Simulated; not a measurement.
Al2Si2H4O9, one structure, two calculations

Cell: a computed structure from the Materials Project (it need not be an observed phase), taken as it stands.

Space group Cc (No. 9); a = 9.0497, b = 5.2327, c = 14.9032 Å, β = 99.21°.

| site | Wyckoff | site symmetry | x | y | z |
| --- | --- | --- | --- | --- | --- |
| Al1 | 4a | 1 | 0.3328 | 0.0659 | 0.5020 |
| Al3 | 4a | 1 | 0.6684 | 0.0689 | 0.5021 |
| Si5 | 4a | 1 | 0.5644 | 0.2188 | 0.6885 |
| Si7 | 4a | 1 | 0.2360 | 0.2338 | 0.6896 |
| H9 | 4a | 1 | 0.4207 | 0.6769 | 0.5886 |
| H11 | 4a | 1 | 0.1077 | 0.0791 | 0.8838 |
| H13 | 4a | 1 | 0.7896 | 0.1027 | 0.8731 |
| H15 | 4a | 1 | 0.4640 | 0.1172 | 0.8783 |
| O17 | 4a | 1 | 0.1361 | 0.9980 | 0.7199 |
| O19 | 4a | 1 | 0.6796 | 0.9959 | 0.7351 |
| O21 | 4a | 1 | 0.4121 | 0.1956 | 0.7361 |
| O23 | 4a | 1 | 0.5232 | 0.1812 | 0.5794 |
| O25 | 4a | 1 | 0.7177 | 0.7622 | 0.5798 |
| O27 | 4a | 1 | 0.3249 | 0.7645 | 0.5766 |
| O29 | 4a | 1 | 0.1778 | 0.8715 | 0.4368 |
| O31 | 4a | 1 | 0.7897 | 0.8720 | 0.4378 |
| O33 | 4a | 1 | 0.4840 | 0.9568 | 0.4388 |

One atom of each set is listed; the run and its k-mesh use a cell of 34 atoms with edges of 5.23, 5.23, 14.90 Å.

First run. Method: Kohn–Sham DFT, PBE, plane waves and PAW, scalar-relativistic, 420 eV cutoff, Γ-centred 5×5×2 k-points, Fermi–Dirac smearing 0.02 eV.

| site | V_zz (10²¹ V/m²) | η |
| --- | --- | --- |
| Al1 | -0.81 | 0.90 |
| Al3 | -0.58 | 0.60 |
| Si5 | -1.27 | 0.74 |
| Si7 | -0.94 | 0.84 |
| H9 | 4.25 | 0.05 |
| H15 | 4.09 | 0.07 |
| O17 | 9.36 | 0.18 |
| O19 | 8.43 | 0.54 |
| O23 | 5.87 | 0.98 |
| O25 | -5.91 | 0.98 |
| O27 | 12.35 | 0.51 |
| O29 | 13.06 | 0.62 |
| O31 | 12.83 | 0.63 |
| O33 | 12.63 | 0.67 |

Second run. The same atoms and settings, except that the functional is r2SCAN and the cutoff is 500 eV.

**Question.** What does the second run give?

**Answer.** 

```csv
site,V_zz,η,change of V_zz
Al1,-0.77,0.94,+0.04
Al3,-0.55,0.65,+0.03
Si5,-1.32,0.71,-0.05
Si7,-0.97,0.79,-0.03
H9,4.18,0.06,-0.07
H15,4.01,0.07,-0.08
O17,9.25,0.18,-0.11
O19,8.31,0.54,-0.12
O23,5.78,0.98,-0.09
O25,-5.80,0.98,+0.11
O27,12.84,0.49,+0.49
O29,13.39,0.59,+0.33
O31,13.15,0.59,+0.32
O33,12.93,0.64,+0.30
```

The largest change of V_zz is on O27, from 12.35 to 12.84. In per cent, |V_zz| changes by -6 to -5 on Al, +3 to +4 on Si, -2 on H, -2 to +4 on O (all sites that start above 0.5). The table leaves out 3 of the 17 sites, with |V_zz| up to 8.34; their tensors move by 0.12 at most along any direction. The statements above cover all sites.

For the first run: The largest force is 0.3 eV/Å, so the atoms aren't at the calculated equilibrium and relaxing them would move these values.
For the second run: At this cell the r2SCAN pressure is -5 GPa, so with r2SCAN the cell would shrink if it were relaxed. The entry's cell may itself be off. The largest force is 0.6 eV/Å, so the atoms aren't at the calculated equilibrium and relaxing them would move these values. With these PAW files V_zz is typically within 2 to 3 % of all-electron values, but misses above 10 % occur on Al.

Of two timed runs behind this (inputs of 34 atoms), the shorter took 45 s of wall time and the longer 1.7 min, on one thread of AMD EPYC 9R45 (Zen 5). Launch command: `dft run input.yaml --threads 1 --pin off --max-ram 2560MiB --backend cpu --events-out ev --progress --plain --runs-dir out`. The hosts were shared with other jobs. The program was a development build.
